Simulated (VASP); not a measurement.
SrFeO3:

```
Sr Fe O
1.0
     3.82881    0.00000    0.00000
     0.00000    3.82881    0.00000
     0.00000    0.00000    3.82881
Sr Fe O
1 1 3
Direct
  0.00000 0.00000 0.00000
  0.50000 0.50000 0.50000
  0.50000 0.50000 0.00000
  0.50000 0.00000 0.50000
  0.00000 0.50000 0.50000
```

The cell is a database's computed one.

```yaml
Program: VASP 6.6.1
Task: relaxation of cell and atoms
Functional: PBEsol
Potentials_or_basis: VASP PAW PBE potentials, release 64 (Sr_sv, Fe, O)
Cutoff: 600 eV
k_mesh: 6 × 6 × 6
Occupations: fermi-dirac, width 0.05 eV
Spin: collinear spin, ferromagnetic start
Starting_moments: "[0.0, 3.0, 0.0, 0.0, 0.0] μB"
```

At the start: pressure -5.1 GPa; volume 11.23 Å³/atom.

**Question.** Where does the relaxation end?

**Answer.** Over 3 steps the energy falls by 6.6 meV/atom and the volume is 10.82 Å³/atom (-3.6 %); space group Pm-3m (No. 221, to 0.05 Å); moment 3.08 μB per cell.

The path:
| step | energy change (eV) | largest force (eV/Å) | pressure (GPa) | volume (Å³) |
| --- | --- | --- | --- | --- |
| 1 | 0.0000 | 0.0000 | -5.07 | 56.13 |
| 2 | -0.0269 | 0.0000 | 2.44 | 53.29 |
| 3 | -0.0329 | 0.0000 | -0.03 | 54.12 |

Final structure:
```
Sr Fe O
1.0
     3.78248    0.00000    0.00000
     0.00000    3.78248    0.00000
     0.00000    0.00000    3.78248
Sr Fe O
1 1 3
Direct
  0.00000 0.00000 0.00000
  0.50000 0.50000 0.50000
  0.50000 0.50000 0.00000
  0.50000 0.00000 0.50000
  0.00000 0.50000 0.50000
```

Caveat: the PAW data sets were made with another functional, which shifts forces and pressure a little; a cell with one magnetic atom can't hold antiferromagnetic order, which such compounds often take.

The PBEsol cell relaxation behind this (5 atoms in its input) needed 65 s of wall time on 2 MPI ranks of Intel Xeon 6975P-C (Granite Rapids). Launch command: `mpirun -np 2 vasp_std > vasp.out`. The host was shared with other jobs, which can slow a run.
